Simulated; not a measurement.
The calculation used DFT PBE, scalar-relativistic, plane waves, PAW.

Structure of ScF3:

```
Sc F
1.0
     4.06248    0.00000    0.00000
     0.00000    4.06248    0.00000
     0.00000    0.00000    4.06248
Sc F
1 3
Direct
  0.00000 0.00000 0.00000
  0.50000 0.00000 0.00000
  0.00000 0.50000 0.00000
  0.00000 0.00000 0.50000
```

Settings: cutoff 420 eV, Γ-centred mesh 6×6×6 on the computed 4-atom cell, Gaussian smearing of 0.02 eV; no spin polarisation.

Levels along Γ–X–M–Γ–R–X | R–M, in eV from a zero inside the gap, sorted by energy at each point. Points in fractions of the primitive reciprocal vectors: Γ (0.000 0.000 0.000), X (0.000 0.500 0.000), M (0.500 0.500 0.000), R (0.500 0.500 0.500).
```tsv
point	k (1/Å, with 2π)	band 13	band 14	band 15	band 16	band 17	band 18	band 19
Γ	0.000	-3.61	-3.59	-3.59	-3.59	3.07	3.07	3.07
-	0.111	-3.63	-3.62	-3.60	-3.60	3.08	3.11	3.11
-	0.221	-3.70	-3.63	-3.60	-3.60	3.08	3.23	3.23
-	0.331	-3.79	-3.66	-3.60	-3.60	3.09	3.39	3.39
-	0.442	-3.91	-3.68	-3.59	-3.59	3.09	3.57	3.57
-	0.552	-4.02	-3.70	-3.59	-3.59	3.10	3.73	3.73
-	0.663	-4.10	-3.72	-3.59	-3.59	3.11	3.84	3.84
X	0.773	-4.14	-3.72	-3.59	-3.59	3.11	3.88	3.88
-	0.884	-4.05	-3.66	-3.62	-3.61	3.15	3.88	3.91
-	0.994	-4.00	-3.70	-3.68	-3.52	3.26	3.88	3.99
-	1.105	-3.98	-3.79	-3.77	-3.37	3.42	3.89	4.11
-	1.215	-3.96	-3.88	-3.86	-3.25	3.60	3.90	4.25
-	1.326	-3.99	-3.96	-3.91	-3.15	3.76	3.90	4.37
-	1.436	-4.08	-3.95	-3.94	-3.10	3.87	3.91	4.46
M	1.547	-4.12	-3.95	-3.95	-3.08	3.91	3.91	4.49
-	1.703	-4.07	-3.94	-3.94	-3.11	3.87	3.87	4.43
-	1.859	-3.97	-3.92	-3.91	-3.21	3.75	3.76	4.25
-	2.015	-3.88	-3.85	-3.85	-3.34	3.58	3.60	3.97
-	2.172	-3.82	-3.78	-3.75	-3.46	3.39	3.41	3.66
-	2.328	-3.72	-3.70	-3.67	-3.55	3.23	3.24	3.37
-	2.484	-3.64	-3.63	-3.61	-3.60	3.11	3.12	3.15
Γ	2.640	-3.61	-3.59	-3.59	-3.59	3.07	3.07	3.07
-	2.832	-3.71	-3.61	-3.61	-3.59	3.15	3.16	3.16
-	3.023	-3.97	-3.61	-3.61	-3.52	3.36	3.38	3.38
-	3.214	-4.31	-3.53	-3.53	-3.41	3.65	3.69	3.69
-	3.406	-4.65	-3.39	-3.39	-3.29	3.97	4.00	4.00
-	3.597	-4.93	-3.24	-3.24	-3.18	4.25	4.28	4.28
-	3.788	-5.11	-3.12	-3.12	-3.10	4.45	4.46	4.46
R	3.980	-5.17	-3.07	-3.07	-3.07	4.53	4.53	4.53
-	4.136	-5.11	-3.11	-3.10	-3.09	4.46	4.49	4.50
-	4.292	-4.94	-3.22	-3.18	-3.13	4.28	4.39	4.41
-	4.448	-4.67	-3.36	-3.30	-3.21	4.00	4.25	4.28
-	4.605	-4.33	-3.49	-3.48	-3.32	3.69	4.11	4.13
-	4.761	-3.97	-3.69	-3.58	-3.46	3.40	3.99	4.00
-	4.917	-3.93	-3.70	-3.63	-3.60	3.19	3.91	3.91
X	5.073	-4.14	-3.72	-3.59	-3.59	3.11	3.88	3.88
R	5.073	-5.17	-3.07	-3.07	-3.07	4.53	4.53	4.53
-	5.184	-5.14	-3.09	-3.09	-3.07	4.50	4.50	4.53
-	5.294	-5.06	-3.15	-3.15	-3.07	4.40	4.40	4.52
-	5.405	-4.92	-3.25	-3.25	-3.08	4.28	4.28	4.51
-	5.515	-4.74	-3.40	-3.40	-3.08	4.14	4.14	4.50
-	5.626	-4.52	-3.58	-3.58	-3.08	4.02	4.02	4.50
-	5.736	-4.29	-3.78	-3.78	-3.08	3.94	3.94	4.49
M	5.847	-4.12	-3.95	-3.95	-3.08	3.91	3.91	4.49
```

Run time: a run of the PBE single point behind this (4 atoms in its input) took 29 s of wall time on one thread of Arm Neoverse V1, with a peak memory of 0.34 GiB. The command was `dft run input.yaml --threads 1 --pin off --max-ram 2560MiB --backend cpu --events-out ev --progress --plain --runs-dir out`. The host was shared, and the program was a development build.
